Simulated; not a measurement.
Write the native input for the program that does the following.

```yaml
Task: relaxation of cell and atoms
Functional: r2SCAN
Potentials_or_basis: built-in PAW
Cutoff: "500 eV (not typed: the program's choice for these potentials)"
k_mesh: 9 × 9 × 7
Occupations: fermi-dirac, width 0.05 eV
Spin: no spin polarisation
```

TiPd:

```xyz
2
Lattice="2.8147 0.0000 0.0000 0.0000 2.8147 0.0000 0.0000 0.0000 3.8658" Properties=species:S:1:pos:R:3 pbc="T T T"
Pd    1.4074    1.4074    1.9329
Ti    0.0000    0.0000    0.0000
```

The cell comes from a database or a generator and needn't be the stable form of this composition.

One way to write it, as run:

input.yaml

```yaml
crystal:
  lattice:
    - [2.81470904, 0.0, 0.0]
    - [0.0, 2.81470904, 0.0]
    - [0.0, 0.0, 3.86576424]
  atoms:
    - { symbol: Pd, position: [0.5, 0.5, 0.5] }
    - { symbol: Ti, position: [0.0, 0.0, 0.0] }
hamiltonian:
  xc: r2scan
  pseudopotentials: { kind: paw }
kpoints:
  mp_grid: { grid: [9, 9, 7] }
scf:
  occupations: { method: fermi_dirac, width: 0.05 }
output:
  forces: true
  stress: true
  eigenvalues: true
relax:
  f_tol: 0.01
  max_steps: 40
  cell: { stress_tol: 0.05 }
```

Potentials or basis: built-in PAW.

Launch:

```bash
$ dft run input.yaml --threads 2 --pin off --max-ram 5632MiB --backend cpu --events-out ev --progress --plain --runs-dir out
```

Results of the run:

```json
{
 "Relaxed volume": "15.31 Å³/atom",
 "Relaxed cell": "a = 2.824 Å, b = 2.824 Å, c = 3.838 Å, α = 90.00°, β = 90.00°, γ = 90.00°",
 "Space group after relaxing (to 0.05 Å)": "P4/mmm (No. 123)",
 "Energy gained by relaxing": "0.4 meV/atom",
 "Ionic steps": "5",
 "Pressure after relaxing": "0.0 GPa",
 "Band gap on the k mesh": "none (metal or under the smearing width)"
}
```

Caveat: the plane-wave basis is chosen anew once the cell has moved, so the energies of steps on either side of that aren't comparable; the PAW data sets come from PBE, with cores solved anew for the run's functional, which leaves a small shift of forces and pressure.

It took 7.8 s on 2 threads of Intel(R) Xeon(R) 6975P-C (Granite Rapids), on a shared host, peak memory 0.46 GiB.
